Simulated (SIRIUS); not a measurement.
# BiO: single point with PBE

BiO:

```
Bi O
1.0
     1.99990    1.15464    3.12233
    -1.99990    1.15464    3.12233
     0.00000   -2.30928    3.12233
Bi O
1 1
Direct
  0.10717 0.91812 0.02920
  0.17549 0.36869 0.22737
```

The cell comes from a database or a generator and needn't be the stable form of this composition.

The cell isn't the ideal one: atoms moved at random, drawn with an rms of 0.05 Å.

```json
{
 "Program": "SIRIUS 7.10.0",
 "Task": "single point",
 "Functional": "PBE",
 "Potentials or basis": "PseudoDojo 0.4.1 PBE standard (scalar relativistic)",
 "Cutoff": "1152 eV",
 "Density cutoff": "4606 eV",
 "k mesh": "8 × 8 × 8",
 "Occupations": "fermi-dirac, width 0.05 eV",
 "Spin": "no spin polarisation",
 "Libxc names": "[\"XC_GGA_X_PBE\", \"XC_GGA_C_PBE\"]",
 "Energy tol": "1e-08 Ha",
 "Density tol": "1e-06",
 "Mixer": "anderson",
 "Mixing beta": "0.7",
 "Max scf": "100",
 "Radial cutoff for the potentials' integrals": "6.5 bohr"
}
```

```yaml
Pressure: 22.9 GPa
Largest_force: 7.838 eV/Å
Band_gap_on_the_k_mesh: none (metal or under the smearing width)
```

Forces on the atoms (eV/Å):
```
Bi  -5.630  4.585  2.954
O    5.630 -4.584 -2.953
```

Stress tensor (GPa, compression positive):
```
 31.54 -24.85 -21.31
-24.85  17.37  13.41
-21.31  13.41  19.79
```

Run time: 6.8 min on 1 thread of Arm Neoverse V2, on a shared host, peak memory 1.8 GiB.

Caveat: spin-orbit coupling is left out, which moves the levels of the heavy elements; an odd number of electrons without spin polarisation forces a metal; a magnetic or distorted state may lie lower.
